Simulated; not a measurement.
# Al2Si2H4O9: a ladder of calculations

Cell of run 1: a computed structure from the Materials Project (it need not be an observed phase), atoms as given.

```cif
data_Al2Si2H4O9
_symmetry_space_group_name_H-M 'Cc'
_symmetry_Int_Tables_number 9
_cell_length_a 5.2152
_cell_length_b 9.0575
_cell_length_c 14.5899
_cell_angle_alpha 90.000
_cell_angle_beta 96.422
_cell_angle_gamma 90.000
loop_
_atom_site_label
_atom_site_type_symbol
_atom_site_symmetry_multiplicity
_atom_site_Wyckoff_symbol
_atom_site_fract_x
_atom_site_fract_y
_atom_site_fract_z
Al1 Al 4 a 0.5856 0.7545 0.2692
Al3 Al 4 a 0.5799 0.4190 0.2709
Si5 Si 4 a 0.4865 0.9010 0.4606
Si7 Si 4 a 0.5000 0.5727 0.4613
H9 H 4 a 0.5071 0.1831 0.3460
H11 H 4 a 0.7039 0.2589 0.1417
H13 H 4 a 0.6914 0.9476 0.1482
H15 H 4 a 0.2182 0.0830 0.1436
O17 O 4 a 0.5399 0.7378 0.5081
O19 O 4 a 0.2424 0.9719 0.5084
O21 O 4 a 0.7343 0.0059 0.4950
O23 O 4 a 0.4205 0.8907 0.3497
O25 O 4 a 0.4948 0.5822 0.3502
O27 O 4 a 0.4143 0.2767 0.3439
O29 O 4 a 0.2571 0.7808 0.2063
O31 O 4 a 0.7557 0.8940 0.2034
O33 O 4 a 0.1738 0.0855 0.2065
```

One atom of each set is listed; the run and its k-mesh use a cell of 34 atoms with edges of 5.23, 5.23, 14.59 Å.

All runs are DFT with the program (plane waves and PAW, scalar-relativistic unless spin–orbit coupling is named, Γ-centred meshes, Fermi–Dirac smearing where given) in this cell.

Run 1: PBE, atoms as given; 420 eV, 5×5×2 k-points, smearing 0.02 eV.
Run 2: r2SCAN, atoms as given; 500 eV, 5×5×2 k-points, smearing 0.02 eV.
Run 3: PBE, gradients read without the response of the cores, atoms as given; 420 eV, 5×5×2 k-points, smearing 0.02 eV.

Question: What does each run give, and what moves the gradients most?

Answer: 

| run | O21 V_zz (η) | O27 V_zz (η) | O29 V_zz (η) | O31 V_zz (η) | O33 V_zz (η) |
| --- | --- | --- | --- | --- | --- |
| 1 | 9.16 (0.31) | 12.16 (0.51) | 12.32 (0.67) | 12.93 (0.62) | 12.34 (0.68) |
| 2 | 9.04 (0.31) | 12.66 (0.48) | 12.62 (0.64) | 13.25 (0.59) | 12.63 (0.65) |
| 3 | 9.45 (0.31) | 12.49 (0.51) | 12.67 (0.67) | 13.29 (0.62) | 12.68 (0.68) |

V_zz in 10²¹ V/m²; 5 of the 17 sets of like atoms are followed. Against run 1, the gradient tensors on these sites move by at most 0.51 in run 2 (O27), 0.36 in run 3 (O31). Taken one at a time, the functional (r2SCAN with its higher cutoff) moves the tensors on these sites by up to 0.51 (largest principal value of the change, on O27), the response of the cores by 0.36 (O31).

In run 2 the atoms aren't at the calculated equilibrium (largest force 0.53 eV/Å). The cell isn't the equilibrium one in run 2 (calculated pressure -5 GPa), and the entry's cell may itself be off.

Timing: 3 timed runs behind this (inputs of 34 atoms) took 2.1 to 4.1 min of wall time each, on one thread of Arm Neoverse V1. Launch command: `dft run input.yaml --threads 1 --pin off --max-ram 2560MiB --backend cpu --events-out ev --progress --plain --runs-dir out`. The hosts were shared with other jobs. The program was a development build.
